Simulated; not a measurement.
## Relaxation: ScCuO2

Run with:

```bash
dft run input.yaml --threads 2 --pin off --max-ram 3584MiB --backend cpu --events-out ev --progress --plain --runs-dir out
```

The input file (plane waves):

```yaml
crystal:
  lattice:
    - [3.20149616, 0.0, 0.0]
    - [-1.60074808, 2.77257292, 0.0]
    - [0.0, 0.0, 11.35414337]
  atoms:
    - { symbol: Cu, position: [0.3333, 0.6667, 0.25] }
    - { symbol: Cu, position: [0.6666, 0.3333, 0.75] }
    - { symbol: Sc, position: [0.0, 0.0, 0.0] }
    - { symbol: Sc, position: [0.0, 0.0, 0.5] }
    - { symbol: O, position: [0.3333, 0.6667, 0.08945] }
    - { symbol: O, position: [0.6666, 0.3333, 0.58945] }
    - { symbol: O, position: [0.3333, 0.6667, 0.41055] }
    - { symbol: O, position: [0.6667, 0.3334, 0.91055] }
  symmetry: { tolerance: 0.0003 }
kpoints:
  mp_grid: { grid: [9, 9, 3], shift: [0, 0, 0] }
magnetization:
  spin_polarized: false
scf:
  occupations: { method: fermi_dirac, width: 0.0153 }
  lower_state_search: "off"
hamiltonian:
  pseudopotentials: { kind: paw }
  xc: r2scan
basis:
  ecutwfc: 500
  fft_grid_basis: typed
relax:
  max_steps: 60
  cell: { p_target: 0.0 }
  f_tol: 0.03
output:
  forces: true
  stress: true
  eigenvalues: true
  bader: true
  populations: true
  elf: true
  write_potential: true
  volumetric_format: npy
  dos:
    e_range: [-12, 8]
    de: 0.05
    projected: { site_lists: { Cu: [Cu], O: [O], Sc: [Sc] } }
  write_density: true
checkpoint:
  read: saved_state
```

Origin of the cell: a database entry, scaled a little.

The saved state is a converged single point of the same cell.

Steps («new basis» is an SCF on plane waves selected anew at the same cell):

```
step  ΔF (meV/atom)  max force component (eV/Å)  P (GPa)  volume (Å³)  SCF iterations   step was
   1            0.0                       0.111     1.23       100.78               6   accepted
   2           -0.5                       0.051     0.13       101.61               7   accepted
   3           -0.5                       0.007    -0.06       101.71               5   accepted
   4           -0.5                       0.001     0.00       101.69               5   accepted
   5           -0.6                       0.001     0.00       101.69               7  new basis
```

Step 1, with forces in eV/Å:

```xyz
8
Lattice="3.201 0.000 0.000 -1.601 2.773 0.000 0.000 0.000 11.354" Properties=species:S:1:pos:R:3:forces:R:3 pbc="T T T" step=1
Cu    0.000    1.848    2.839    0.000    0.000    0.000
Cu    1.601    0.924    8.516    0.000    0.000    0.000
Sc    0.000    0.000    0.000    0.000    0.000    0.000
Sc    0.000    0.000    5.677    0.000    0.000    0.000
O     0.000    1.848    1.016    0.000    0.000    0.111
O     1.601    0.924    6.693    0.000    0.000    0.111
O     0.000    1.848    4.661    0.000    0.000   -0.111
O     1.601    0.924   10.339    0.000    0.000   -0.111
```

Step 2, with forces in eV/Å:

```xyz
8
Lattice="3.215 0.000 0.000 -1.608 2.785 0.000 0.000 0.000 11.349" Properties=species:S:1:pos:R:3:forces:R:3 pbc="T T T" step=2
Cu    0.000    1.856    2.837    0.000    0.000    0.000
Cu    1.608    0.928    8.512    0.000    0.000    0.000
Sc    0.000    0.000    0.000    0.000    0.000    0.000
Sc    0.000    0.000    5.675    0.000    0.000    0.000
O     0.000    1.856    1.015    0.000    0.000    0.051
O     1.608    0.928    6.689    0.000    0.000    0.051
O     0.000    1.856    4.660    0.000    0.000   -0.051
O     1.608    0.928   10.335    0.000    0.000   -0.051
```

Step 5, with forces in eV/Å:

```xyz
8
Lattice="3.216 0.000 0.000 -1.608 2.785 0.000 0.000 0.000 11.351" Properties=species:S:1:pos:R:3:forces:R:3 pbc="T T T" step=5
Cu    0.000    1.857    2.838    0.000    0.000    0.000
Cu    1.608    0.928    8.514    0.000    0.000    0.000
Sc    0.000    0.000    0.000    0.000    0.000    0.000
Sc    0.000    0.000    5.676    0.000    0.000    0.000
O     0.000    1.857    1.016    0.000    0.000   -0.001
O     1.608    0.928    6.692    0.000    0.000   -0.001
O     0.000    1.857    4.659    0.000    0.000    0.001
O     1.608    0.928   10.335    0.000    0.000    0.001
```

```
Free energy lowered by  : 0.6 meV/atom
Volume change           : 0.90 %
Final pressure          : 0.00 GPa
Relaxation steps listed : 5
Gap on the mesh         : 2.63 eV
```

Caveats: the relaxation held the start's symmetry, so the end may be a saddle point.

Time: 2.4 min on 2 threads of Arm Neoverse N1, with other jobs on the host, peak memory 0.75 GiB, from a saved density.
